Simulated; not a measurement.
Runs of the program on P. It takes space group Cmce (No. 64, orthorhombic). The conventional cell has a = 3.295 Å, b = 10.930 Å, c = 4.544 Å, α = 90.00°, β = 90.00°, γ = 90.00°. P (site symmetry m) is surrounded by 3 P at 2.20 to 2.25 Å.

```csv
task,level,cell,cutoff (eV),basis error allowed,gap on the mesh (eV),pressure (GPa),largest force (eV/Å)
band structure,PBEsol,as given,222,0.002 eV/atom,0.01,-0.6,0.29
single point,PBEsol,as given,247,0.001 eV/atom,0.01,-0.6,0.29
band structure,r2SCAN,as given,221,0.002 eV/atom,0.24,(a),0.09
single point,PBEsol,"atoms moved at random, drawn with an rms of 0.05 Å",274,0.001 eV/atom,0.24,1.4,1.40
```

Alike in all rows: potentials or basis all-electron LAPW, scalar-relativistic; no spin polarisation; k mesh 8 × 8 × 6; smearing fermi-dirac 0.05 eV.

Problem. Estimate the missing entries.

Solution. (a) 0.7.

A k mesh can miss the band edges.

Run times: 4 timed runs behind this (inputs of 4 atoms) took 8.7 to 36 s of wall time each, on 2 threads of AMD EPYC 9R45 (Zen 5) or Intel Xeon Platinum 8259CL (Skylake/Cascade Lake). The hosts were shared with other jobs. The program was a development build.
